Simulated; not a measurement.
**An input for AlH₃**

```yaml
crystal:
  lattice:
    - [5.38062, 0.0, 0.0]
    - [0.0, 7.35553, 0.0]
    - [0.0, 0.0, 5.77509]
  atoms:
    - { symbol: Al, position: [0.0, 0.0, 0.5] }
    - { symbol: Al, position: [0.5, 0.5, 0.0] }
    - { symbol: Al, position: [0.78742, 0.08486, 0.0] }
    - { symbol: Al, position: [0.21258, 0.91514, 0.0] }
    - { symbol: Al, position: [0.28742, 0.41514, 0.5] }
    - { symbol: Al, position: [0.71258, 0.58486, 0.5] }
    - { symbol: H, position: [0.0, 0.5, 0.5] }
    - { symbol: H, position: [0.5, 0.0, 0.0] }
    - { symbol: H, position: [0.7622, 0.0777, 0.3088] }
    - { symbol: H, position: [0.2378, 0.9223, 0.3088] }
    - { symbol: H, position: [0.2622, 0.4223, 0.1912] }
    - { symbol: H, position: [0.7378, 0.5777, 0.1912] }
    - { symbol: H, position: [0.2378, 0.9223, 0.6912] }
    - { symbol: H, position: [0.7622, 0.0777, 0.6912] }
    - { symbol: H, position: [0.7378, 0.5777, 0.8088] }
    - { symbol: H, position: [0.2622, 0.4223, 0.8088] }
    - { symbol: H, position: [0.0936, 0.1302, 0.0] }
    - { symbol: H, position: [0.9064, 0.8698, 0.0] }
    - { symbol: H, position: [0.5936, 0.3698, 0.5] }
    - { symbol: H, position: [0.4064, 0.6302, 0.5] }
    - { symbol: H, position: [0.625, 0.2775, 0.0] }
    - { symbol: H, position: [0.375, 0.7225, 0.0] }
    - { symbol: H, position: [0.125, 0.2225, 0.5] }
    - { symbol: H, position: [0.875, 0.7775, 0.5] }
kpoints:
  mp_grid: { grid: [5, 4, 5] }
scf:
  occupations: { method: fermi_dirac, width: 0.3 }
  n_extra_bands: 0
  max_iter: 60
hamiltonian:
  xc: pbe
  pseudopotentials: { kind: paw }
output:
  forces: true
  stress: true
  populations: true
  efg:
    quadrupole_moments_barn: { Al: 0.1466, H: 0.00285783 }
    contact_densities: true
```

```sh
dft run input.yaml --threads 1 --pin off --max-ram 2560MiB --backend cpu --events-out ev --progress --plain --runs-dir out
```

Problem. What happens when this input is run?

Solution. The input was rejected before any iteration. The input holds no extra empty bands under a smearing of 0.3 eV. The program says:

```
Error: inconsistent input (scf.n_extra_bands, scf.occupations.method): n_bands = 18 leaves no empty band above the 18 bands per channel that the deck's 36 electrons occupy, and the occupations search for the Fermi level (a smearing at a finite width, or tetrahedra): a level found among occupied bands alone can fill a metal as an insulator; raise scf.n_extra_bands until at least 19 bands are solved (omitted, it auto-derives to 46) (see scf.n_extra_bands in the input reference)
```

Against a sound input the change was `scf.n_extra_bands`: not typed → 0; `scf.occupations`: {method: fermi_dirac, width: 0.02} → {method: fermi_dirac, width: 0.3}; `scf.max_iter`: not typed → 60.

With the sound settings the run converges and gives V_zz (10²¹ V/m²) Al1 -0.68 (η 0.65), Al3 -1.67 (η 0.75), H7 1.77 (η 0.00), H9 0.84 (η 0.33), H17 -0.74 (η 0.90), H21 1.51 (η 0.01); a site carries the number of its first atom in the input. The largest force is 0.8 eV/Å, so the atoms aren't at the calculated equilibrium and relaxing them would move these values.
